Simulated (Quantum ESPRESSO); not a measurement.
Crystal: TiAu.

```
CELL_PARAMETERS angstrom
2.98648 0.00000 0.00000
-1.49324 2.58636 0.00000
0.00000 0.00000 4.55402
ATOMIC_POSITIONS crystal
Au 0.33333 0.66667 0.50000
Ti 0.00000 0.00000 0.00000
```

Measurements of this composition are mostly on another form, of space group No. 51.

```yaml
Program: Quantum ESPRESSO 7.5
Task: phonons
Functional: LDA
Potentials_or_basis: GBRV 1.5 LDA
Cutoff: 612 eV
Density_cutoff: 4898 eV
k_mesh: 8 × 8 × 5
Occupations: cold, width 0.2 eV
Spin: no spin polarisation
Target_pressure: 15 GPa
Form_of_the_LDA_correlation: PZ81
Mixing_beta: 0.5
Most_SCF_iterations: 120
SCF_threshold: 4e-10 Ry
```

The cell and the atoms were relaxed first at 15 GPa, to 14.84 Å³/atom (a = 2.771 Å, b = 2.771 Å, c = 4.464 Å, α = 90.00°, β = 90.00°, γ = 120.00°), and the response was taken there.

```cif
data_structure
_symmetry_space_group_name_H-M 'P 1'
_symmetry_Int_Tables_number 1
_cell_length_a 2.7711
_cell_length_b 2.7711
_cell_length_c 4.4643
_cell_angle_alpha 90.000
_cell_angle_beta 90.000
_cell_angle_gamma 120.000
_cell_volume 29.69
loop_
_atom_site_label
_atom_site_type_symbol
_atom_site_fract_x
_atom_site_fract_y
_atom_site_fract_z
_atom_site_occupancy
Au1 Au 0.33333 0.66667 0.50000 1
Ti1 Ti 0.00000 0.00000 0.00000 1
```

Where do the zone-centre optical modes lie?

E' at 131 cm⁻¹ (IR and Raman); A''2 at 273 cm⁻¹ (IR).

Optical modes at Γ, degenerate ones joined:
| cm⁻¹ | components | symmetry | active in |
| --- | --- | --- | --- |
| 131 | 2 | E' | IR and Raman |
| 273 | 1 | A''2 | IR |

Caveat: the mesh is thin for the phonons of a metal; the volume moved by over 15 % at a fixed basis, so the end points are rough; the cell is more than 3 GPa from zero pressure, which shifts response properties.

Cost: the LDA phonon run behind this took 2.6 min of wall time on one thread of AMD EPYC 9R45 (Zen 5). The host was shared with other jobs.
